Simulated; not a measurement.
# CaMg₂S₃O₁₂, one structure, two calculations

Cell: a Materials Project structure (computed, not necessarily an observed phase).

```cif
data_structure
_symmetry_space_group_name_H-M 'P 1'
_symmetry_Int_Tables_number 1
_cell_length_a 8.4696
_cell_length_b 8.4696
_cell_length_c 7.4472
_cell_angle_alpha 90.000
_cell_angle_beta 90.000
_cell_angle_gamma 120.000
_cell_volume 462.64
loop_
_atom_site_label
_atom_site_type_symbol
_atom_site_fract_x
_atom_site_fract_y
_atom_site_fract_z
_atom_site_occupancy
Ca1 Ca 0.00000 0.00000 0.50000 1
Ca2 Ca 0.00000 0.00000 0.00000 1
Mg3 Mg 0.33333 0.66667 0.45284 1
Mg4 Mg 0.66667 0.33333 0.54716 1
Mg5 Mg 0.66667 0.33333 0.95284 1
Mg6 Mg 0.33333 0.66667 0.04716 1
S7 S 0.67006 0.63657 0.25000 1
S8 S 0.63657 0.96650 0.75000 1
S9 S 0.96650 0.32994 0.25000 1
S10 S 0.03350 0.67006 0.75000 1
S11 S 0.32994 0.36344 0.75000 1
S12 S 0.36344 0.03350 0.25000 1
O13 O 0.48022 0.60783 0.25000 1
O14 O 0.96334 0.80056 0.75000 1
O15 O 0.14234 0.70082 0.58580 1
O16 O 0.16278 0.96334 0.25000 1
O17 O 0.12761 0.51978 0.25000 1
O18 O 0.39217 0.87239 0.25000 1
O19 O 0.29918 0.44153 0.58580 1
O20 O 0.70082 0.55847 0.08580 1
O21 O 0.44153 0.14234 0.08580 1
O22 O 0.51978 0.39217 0.75000 1
O23 O 0.19944 0.16278 0.75000 1
O24 O 0.80056 0.83722 0.25000 1
O25 O 0.83722 0.03666 0.75000 1
O26 O 0.44153 0.14234 0.41420 1
O27 O 0.70082 0.55847 0.41420 1
O28 O 0.60783 0.12761 0.75000 1
O29 O 0.55847 0.85765 0.58580 1
O30 O 0.14234 0.70082 0.91420 1
O31 O 0.87239 0.48022 0.75000 1
O32 O 0.29918 0.44153 0.91420 1
O33 O 0.55847 0.85765 0.91420 1
O34 O 0.03666 0.19944 0.25000 1
O35 O 0.85765 0.29918 0.08580 1
O36 O 0.85765 0.29918 0.41420 1
```

Atoms are numbered from 1 in the order listed; like atoms form one site, named after its first atom.

First run. The numbers come from a DFT calculation (PBE, plane waves and PAW, scalar-relativistic, 420 eV cutoff, Γ-centred 3×3×3 k-points, Fermi–Dirac smearing 0.02 eV).

```csv
site,atom,V_zz (10²¹ V/m²),η
Ca,1,-4.83,0.00
Mg,3,0.060,0.00
S,7,-0.83,0.58
O13,13,14.25,0.19
O14,14,13.40,0.20
O15,15,13.83,0.10
```

Second run. The same atoms and settings, except that the gradients are read without the response of the frozen cores to their surroundings (frozen_core: stored), which the first run includes.

**Question.** Given the first result, estimate the second.

**Answer.** 

```
site  atom   V_zz     η  change of V_zz
  Ca     1  -4.81  0.00           +0.02
  Mg     3  0.048  0.00           -0.01
   S     7  -0.79  0.69           +0.04
 O13    13  14.67  0.19           +0.42
 O14    14  13.80  0.20           +0.40
 O15    15  14.26  0.10           +0.43
```

The largest change of V_zz is on O15, from 13.83 to 14.26. In per cent, |V_zz| changes by 0 on Ca, -4 on S, +3 on O (all sites that start above 0.5).

The largest force is 0.3 eV/Å, so the atoms aren't at the calculated equilibrium and relaxing them would move these values.

Timing: of two timed runs behind this (inputs of 36 atoms), the shorter needed 52 s of wall time and the longer 58 s, on one thread of Intel Xeon Platinum 8259CL (Skylake/Cascade Lake). Launch command: `dft run input.yaml --threads 1 --pin off --max-ram 2560MiB --backend cpu --events-out ev --progress --plain --runs-dir out`. The hosts were shared, so the times are rough. The program was a development build.
